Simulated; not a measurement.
**TiRh: a relaxation**

The task is a relaxation on TiRh. The structure is shown as the input types it.

Computed with an electronic-structure code (DFT, r2SCAN, PAW with the program's default frozen-core files, scalar-relativistic; relaxation of cell and atoms, unless a step's input says otherwise).

**1. The starting structure**

The structure is cubic, space group Pm-3m (No. 221). Conventional cell: a = 3.115 Å, b = 3.115 Å, c = 3.115 Å, α = 90.00°, β = 90.00°, γ = 90.00°. Ti (site symmetry m-3m) is surrounded by 8 Rh at 2.70 Å. Around Rh (site symmetry m-3m) lie 8 Ti at 2.70 Å.

As a file:

```cif
data_structure
_symmetry_space_group_name_H-M 'P 1'
_symmetry_Int_Tables_number 1
_cell_length_a 3.1152
_cell_length_b 3.1152
_cell_length_c 3.1152
_cell_angle_alpha 90.000
_cell_angle_beta 90.000
_cell_angle_gamma 90.000
_cell_volume 30.23
loop_
_atom_site_label
_atom_site_type_symbol
_atom_site_fract_x
_atom_site_fract_y
_atom_site_fract_z
_atom_site_occupancy
Ti1 Ti 0.50000 0.50000 0.50000 1
Rh1 Rh 0.00000 0.00000 0.00000 1
```

**2. Input and run**

Input file input.yaml:

```yaml
crystal:
  lattice:
    - [3.115202, 0.0, 0.0]
    - [0.0, 3.115202, 0.0]
    - [0.0, 0.0, 3.115202]
  atoms:
    - { symbol: Ti, position: [0.5, 0.5, 0.5] }
    - { symbol: Rh, position: [0.0, 0.0, 0.0] }
kpoints:
  mp_grid: { grid: [12, 12, 12] }
scf:
  occupations: { method: fermi_dirac, width: 0.08 }
  max_iter: 50
hamiltonian:
  xc: r2scan
  pseudopotentials: { kind: paw }
relax:
  f_tol: 0.002
  max_steps: 80
  cell: {}
output:
  forces: true
  stress: true
basis:
  ecutwfc: "40 Ry/bohr"
```

Started as:

```console
dft run input.yaml --threads 1 --pin off --max-ram 3072MiB --backend cpu --events-out ev --progress --plain --runs-dir out
```

What happens when this is run?

The run ended at the input check. Its message: «line 25 column 12: unknown unit factor `Ry/bohr`»

Look at the input: basis.ecutwfc is 40 Ry/bohr. The unit is at fault.

The cure: delete basis.ecutwfc (the default then holds).
